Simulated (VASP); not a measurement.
The system is WCl6.

```
CELL_PARAMETERS angstrom
3.04400 1.75745 5.56000
-3.04400 1.75745 5.56000
0.00000 -3.51491 5.56000
ATOMIC_POSITIONS crystal
W 0.00000 0.00000 0.00000
Cl 0.37500 0.08000 0.78500
Cl 0.78500 0.37500 0.08000
Cl 0.08000 0.78500 0.37500
Cl 0.62500 0.92000 0.21500
Cl 0.21500 0.62500 0.92000
Cl 0.92000 0.21500 0.62500
```

| Property | Result |
| --- | --- |
| Program | VASP 6.6.1 |
| Task | relaxation of cell and atoms |
| Functional | PBE |
| Dispersion | TS |
| Potentials or basis | VASP PAW PBE potentials, release 64 (W_sv, Cl) |
| Cutoff | 600 eV |
| k mesh | 5 × 5 × 5 |
| Occupations | fermi-dirac, width 0.05 eV |
| Spin | no spin polarisation |

At the start: pressure 6.7 GPa; volume 25.50 Å³/atom.

How do energy, volume and symmetry change on relaxing?

Over 28 steps the energy falls by 54.6 meV/atom and the volume is 28.12 Å³/atom (+10.3 %); space group R-3 (No. 148, to 0.05 Å).

The path:
```
step  energy change (eV)  largest force (eV/Å)  pressure (GPa)  volume (Å³)
   1              0.0000                1.5218            6.72       178.47
   2              0.3639                1.8260           -6.79       207.53
   3             -0.3360                0.2961           -0.21       189.30
   4             -0.3365                0.2716            0.01       188.87
   5             -0.3364                0.2624            0.12       188.66
   6             -0.3577                0.1580            0.15       189.30
   7             -0.3650                0.0519            0.20       190.07
   8             -0.3652                0.0608            0.19       189.97
   9             -0.3687                0.0738            0.07       191.03
  10             -0.3756                0.1188           -0.28       194.20
  11             -0.3736                0.2104           -0.91       200.62
  12             -0.3773                0.1510           -0.52       196.67
  13             -0.3787                0.1258           -0.44       196.85
  14             -0.3813                0.0493           -0.20       197.38
  15             -0.3799                0.1107            0.31       198.43
  16             -0.3818                0.0169            0.01       197.80
  17             -0.3818                0.0139           -0.01       197.78
  18             -0.3818                0.0134           -0.01       197.78
  19             -0.3819                0.0121           -0.02       197.79
  20             -0.3821                0.0135           -0.03       197.80
  21             -0.3820                0.0247           -0.07       197.83
  22             -0.3821                0.0165           -0.05       197.81
  23             -0.3822                0.0176           -0.02       197.70
  24             -0.3822                0.0293            0.06       197.39
  25             -0.3822                0.0275            0.06       197.36
  26             -0.3824                0.0226            0.05       197.28
  27             -0.3825                0.0125            0.03       197.13
  28             -0.3825                0.0085           -0.02       196.81
```

Final structure:
```cif
data_structure
_symmetry_space_group_name_H-M 'P 1'
_symmetry_Int_Tables_number 1
_cell_length_a 6.8241
_cell_length_b 6.8241
_cell_length_c 6.8241
_cell_angle_alpha 54.672
_cell_angle_beta 54.672
_cell_angle_gamma 54.672
_cell_volume 196.81
loop_
_atom_site_label
_atom_site_type_symbol
_atom_site_fract_x
_atom_site_fract_y
_atom_site_fract_z
_atom_site_occupancy
W1 W 0.00000 0.00000 0.00000 1
Cl1 Cl 0.37522 0.08012 0.77482 1
Cl2 Cl 0.77482 0.37522 0.08012 1
Cl3 Cl 0.08012 0.77482 0.37522 1
Cl4 Cl 0.62478 0.91988 0.22518 1
Cl5 Cl 0.22518 0.62478 0.91988 1
Cl6 Cl 0.91988 0.22518 0.62478 1
```

Caveat: the volume moved by +10 % from the deposited cell, more than functionals usually miss.

Run time: the VASP run behind this (7 atoms in its input) took 52 min of wall time on one MPI rank of Intel Xeon 6975P-C (Granite Rapids). The command was `mpirun -np 1 vasp_std > vasp.out`. The host was shared, so the time is rough.
